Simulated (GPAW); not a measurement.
CoPd: equation of state with PBEsol

CoPd:

```xyz
2
Lattice="1.3459 0.7771 4.2939 -1.3459 0.7771 4.2939 0.0000 -1.5541 4.2939" Properties=species:S:1:pos:R:3 pbc="T T T"
Pd    0.0000    0.0000    6.4409
Co    0.0000    0.0000    0.0000
```

The cell comes from a database or a generator and needn't be the stable form of this composition.

```
Program             : GPAW 26.7.0
Task                : equation of state
Functional          : PBEsol
Potentials or basis : PAW data sets generated in the run's folder for this functional
Cutoff              : 600 eV
Basis               : pw
k mesh              : 11 × 11 × 11
Occupations         : fermi-dirac, width 0.05 eV
Spin                : collinear spin, ferromagnetic start
Starting moments    : [0.0, 2.0] μB
Ranks               : 4
Maxiter             : 150
Eos scales          : [0.94, 0.96, 0.98, 1.0, 1.02, 1.04, 1.06]
```

* Equilibrium volume: 12.81 Å³/atom
* Bulk modulus at fixed shape and positions: 215 GPa
* Pressure derivative of the bulk modulus: 5.1

Energy against volume, from the lowest point:
| volume (Å³/atom) | energy (meV/atom) |
| --- | --- |
| 12.665 | 0.35 |
| 12.934 | 0.00 |
| 13.203 | 6.81 |
| 13.473 | 19.93 |
| 13.742 | 38.58 |
| 14.012 | 62.10 |
| 14.281 | 89.86 |

Wall time 12 min on 4 MPI ranks on Arm Neoverse V2, on a shared host, peak memory 0.44 GiB a rank.

Caveat: the cell was scaled at fixed shape and fractional positions, which overstates the stiffness of a crystal with free parameters, most of all of layers and chains; the program warned that so skewed a cell can give wrong results.
